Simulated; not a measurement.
Crystal: Ge2Mo.

```xyz
3
Lattice="-1.6601 1.6601 4.0932 1.6601 -1.6601 4.0932 1.6601 1.6601 -4.0932" Properties=species:S:1:pos:R:3 pbc="T T T"
Mo    0.0000    0.0000    0.0000
Ge    0.0000    0.0000    2.7697
Ge    0.0000    0.0000    5.4167
```

The cell comes from a database or a generator and needn't be the stable form of this composition.

Base run:

| Property | Result |
| --- | --- |
| Program | unnamed code |
| Functional | PBEsol |
| Potentials or basis | built-in PAW |
| Cutoff | 420 eV |
| Density cutoff | 1680 eV |
| k mesh | 11 × 11 × 11 |
| Occupations | fermi-dirac, width 0.05 eV |
| Spin | no spin polarisation |
| Hubbard terms | Mo d U = 5 eV |

Its results: band gap on the k mesh none (metal or under the smearing width); pressure -2.7 GPa; largest force 0.253 eV/Å.

Problem. After a change of settings the same cell gave: band gap on the k mesh none (metal or under the smearing width); pressure -2.3 GPa; largest force 0.062 eV/Å. Which change was it?
A. functional from PBEsol to LDA; hubbard terms from Mo d U = 5 eV to none; hubbard projectors from ortho-atomic (the default) to none
B. functional from PBEsol to BLYP; hubbard terms from Mo d U = 5 eV to none; hubbard projectors from ortho-atomic (the default) to none
C. hubbard terms from Mo d U = 5 eV to Mo d U = 8 eV
D. hubbard terms from Mo d U = 5 eV to none; hubbard projectors from ortho-atomic (the default) to none

Solution. D.

Caveats: the PAW data sets come from PBE, with cores solved anew for the run's functional, which leaves a small shift of forces and pressure; U without spin polarisation on a metal has little footing (some runs); the U is typed as a test and isn't derived for this compound (some runs); the density of states is complete only up to the lowest level of the last band computed (some runs).

Not every run made on this cell is shown here.

Timing: 9 timed runs behind this (inputs of 3 atoms) took 3.7 to 34 s of wall time each (median 32 s), on 2 threads of various Arm Neoverse and Intel Xeon processors. Of these: LDA band structure, 3.7 s; PBEsol band structure, 8.9 s; BLYP band structure, 11 s. Launch command: `dft run input.yaml --threads 2 --pin off --max-ram 5632MiB --backend cpu --events-out ev --progress --plain --runs-dir out`. This isn't a like-for-like benchmark. The hosts were shared with other jobs. The program was a development build.
